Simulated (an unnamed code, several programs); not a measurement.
SrBiO₂I (started from an entry of an open crystallographic database), relaxed with PBE in the unnamed code (plane waves, PAW): space group Cmcm (No. 63), orthorhombic; a = 5.947 Å, b = 13.899 Å, c = 5.817 Å in the conventional setting, 24.04 Å³ an atom. Around Sr lie 4 O at 2.51 Å and 4 I at 3.59–3.75 Å; around Bi lie 4 O at 2.24 Å and 4 I at 3.80–3.87 Å; around I lie 4 Sr at 3.59–3.75 Å and 4 Bi at 3.80–3.87 Å; around O lie 2 Bi at 2.24 Å and 2 Sr at 2.51 Å. The cell was then scaled with its shape and fractional coordinates held, which makes it stiffer than a relaxed compression. Spin-unpolarised throughout; all numbers are computed.

```csv
V (Å³/atom),E (meV/atom)
22.597,19.19
24.040,0.00
24.761,4.02
25.482,15.34
```

**Question.** Pass a cubic E = c₀ + c₁u + c₂u² + c₃u³, with u = V − 24.220 Å³, through these points.

**Answer.** c₀ = 0.25, c₁ = +2.830, c₂ = 7.978, c₃ = -0.5894 (meV and Å³).

**Question.** Where is the minimum, and what bulk modulus follows?

**Answer.** dE/du = 0 at u = -0.174, so V₀ = 24.05 Å³. B = V₀ d²E/dV² = 24.05 × (2c₂ + 6c₃u) = 24.05 × 16.571 = 398 meV/Å³, and 1 meV/Å³ is 0.16022 GPa: 64 GPa. A third-order Birch-Murnaghan fit to all five points gives 24.04 Å³ and 63 GPa.

**Question.** Predict the energy and the pressure at the withheld volume, 23.319 Å³.

**Answer.** With u = -0.901: E ≈ 4.61 meV and P = −dE/dV ≈ +2.08 GPa. The run gives 4.56 meV and, from its stress, +2.07 GPa.

Timing: 5 of the runs behind this (PBE single point; inputs of 10 atoms) took 9.9 to 11 s of wall time each (median 10 s), on 2 threads of Arm Neoverse V1. Launch command: `dft run input.yaml --threads 2 --pin off --max-ram 3686MiB --backend cpu --events-out ev --progress --plain --runs-dir out`. The hosts were shared, and the unnamed code was a development build.
